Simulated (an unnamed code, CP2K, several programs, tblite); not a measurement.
Energy against volume for a 12-atom cell of ZrP2 started from a crystallographic database, at fixed shape and fractional coordinates, computed by several methods (PBE and r2SCAN, where shown, with plane waves in the unnamed code); the cell shown is that of r2SCAN. With free coordinates or axes held, a curve is too stiff, and on another method's shape its minimum isn't the method's own volume. Space group Pnma (No. 62), orthorhombic; a = 6.518 Å, b = 3.530 Å, c = 8.791 Å in the conventional setting, 16.86 Å³ an atom. Zr has 9 P at 2.71–2.82 Å; P has 5 Zr at 2.71–2.82 Å and 2 P at 2.77 Å; P has 4 P at 2.36–2.77 Å and 4 Zr at 2.72–2.76 Å. (Simulation; spin polarisation is off.) Energies count from each curve's lowest point; fits are third-order Birch-Murnaghan.

```cif
data_structure
_symmetry_space_group_name_H-M 'P 1'
_symmetry_Int_Tables_number 1
_cell_length_a 6.5185
_cell_length_b 3.5299
_cell_length_c 8.7914
_cell_angle_alpha 90.000
_cell_angle_beta 90.000
_cell_angle_gamma 90.000
_cell_volume 202.29
loop_
_atom_site_label
_atom_site_type_symbol
_atom_site_fract_x
_atom_site_fract_y
_atom_site_fract_z
_atom_site_occupancy
Zr1 Zr 0.28206 0.25000 0.16252 1
Zr2 Zr 0.21794 0.75000 0.66252 1
Zr3 Zr 0.78206 0.25000 0.33748 1
Zr4 Zr 0.71794 0.75000 0.83748 1
P1 P 0.90269 0.25000 0.64554 1
P2 P 0.59731 0.75000 0.14554 1
P3 P 0.40269 0.25000 0.85446 1
P4 P 0.09731 0.75000 0.35446 1
P5 P 0.89293 0.25000 0.03954 1
P6 P 0.60707 0.75000 0.53954 1
P7 P 0.39293 0.25000 0.46046 1
P8 P 0.10707 0.75000 0.96046 1
```

GFN2-xTB (tblite), on the shape of the cell shown, as a cluster of 72 atoms at the zone centre:
```csv
V (Å³/atom),E (meV/atom)
14.834,464.81
15.846,257.54
16.857,123.44
17.869,42.03
18.880,0.00
```
The lowest point is an end point, so the minimum isn't bracketed.

r2SCAN, on the shape of its own relaxed cell:

| V (Å³/atom) | E (meV/atom) |
| --- | --- |
| 15.846 | 28.45 |
| 16.351 | 6.75 |
| 16.857 | 0.00 |
| 17.363 | 6.21 |
| 17.869 | 23.63 |

V₀ = 16.86 Å³ an atom and B₀ = 137 GPa.

Task: PBE/DZVP (CP2K), on the shape of the cell shown, gives
```
V (Å³/atom)  E (meV/atom)
     14.834        122.13
     15.846         26.72
     16.857          0.00
     17.869         23.78
     18.880         84.42
```
What equilibrium volume and bulk modulus follow?

Result: V₀ = 16.83 Å³ an atom and B₀ = 133 GPa.

light PBE (260 eV, its own mesh), on the shape of the cell shown:
```tsv
V (Å³/atom)	E (meV/atom)
15.509	59.43
16.183	16.10
16.857	0.00
17.531	7.68
18.206	35.21
18.880	76.01
```
The points scatter about a smooth fit, as a low cutoff and a light mesh can make them, so no fit is quoted.

Task: GFN1-xTB (tblite), on the shape of the cell shown, as a cluster of 72 atoms at the zone centre, gives
```tsv
V (Å³/atom)	E (meV/atom)
14.834	108.43
15.846	22.18
16.857	0.00
17.869	22.72
18.880	77.25
```
What equilibrium volume and bulk modulus follow?

Result: V₀ = 16.79 Å³ an atom and B₀ = 120 GPa.

Wall times, where recorded: PBE single point in the unnamed code (6 runs, 12 atoms), 2.4 to 4 s each on 2 threads; r2SCAN single point in the unnamed code (5 runs, 12 atoms), 27 to 39 s each on 2 threads. They ran on Arm Neoverse V1. The times give a sense of scale, and aren't a controlled comparison. The hosts were shared with other jobs. The unnamed code was a development build.
